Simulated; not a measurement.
LiAlO2, one cell by several methods

```
Li Al O
1.0
     1.40015    0.80838    4.73867
    -1.40015    0.80838    4.73867
     0.00000   -1.61675    4.73867
Li Al O
1 1 2
Direct
  0.00000 0.00000 0.00000
  0.50000 0.50000 0.50000
  0.23750 0.23750 0.23750
  0.76250 0.76250 0.76250
```

Atom numbers follow the list: Li1, Al2, O3, O4.

The geometry is COD entry 9009880, unchecked; take it as a test cell.

Methods: DFT, PBE, PAW with the program's default frozen-core files, scalar-relativistic; DFT, PBE, all-electron PAW with datasets made for the crystal, scalar-relativistic; DFT, PBE, all-electron LAPW, scalar-relativistic.

For PAW: a Γ-centred 12×12×12 k mesh, Fermi–Dirac smearing of 0.03 eV, cutoff 420 eV, no spin polarisation. The crystal-made all-electron datasets (AE datasets) take a cutoff of 420 eV at this cell. LAPW targets a basis error of 0.5 meV/atom. The runs share mesh, smearing and spin set-up. Plane-wave (PAW) pressures include the program's estimate of the Pulay term.

Stress and pressure are positive in compression.

Levels count from the top of the valence band.

```json
{"quantity": "pressure (GPa)", "PAW": "6.33", "AE datasets": "6.29", "LAPW": "6.29"}
{"quantity": "stress xx (GPa)", "PAW": "6.23", "AE datasets": "6.20", "LAPW": "6.19"}
{"quantity": "stress zz (GPa)", "PAW": "6.53", "AE datasets": "6.48", "LAPW": "6.48"}
{"quantity": "force on O3, z (eV/Å)", "PAW": "0.554", "AE datasets": "0.557", "LAPW": "0.556"}
{"quantity": "band gap (eV)", "PAW": "6.502", "AE datasets": "6.505", "LAPW": "6.505"}
{"quantity": "highest filled level at T (eV)", "PAW": "-0.210", "AE datasets": "-0.211", "LAPW": "-0.211"}
{"quantity": "lowest empty level at T (eV)", "PAW": "7.490", "AE datasets": "7.496", "LAPW": "7.496"}
{"quantity": "highest filled level at H2 (eV)", "PAW": "-1.013", "AE datasets": "-1.012", "LAPW": "-1.012"}
{"quantity": "lowest empty level at H2 (eV)", "PAW": "10.524", "AE datasets": "10.516", "LAPW": "10.517"}
{"quantity": "highest filled level at H0 (eV)", "PAW": "-1.013", "AE datasets": "-1.012", "LAPW": "-1.012"}
{"quantity": "lowest empty level at H0 (eV)", "PAW": "10.524", "AE datasets": "10.516", "LAPW": "10.517"}
```

Timing: 3 timed runs behind this (inputs of 4 atoms) took 31 to 49 s of wall time each, on one thread (processor not recorded). The program was a development build.
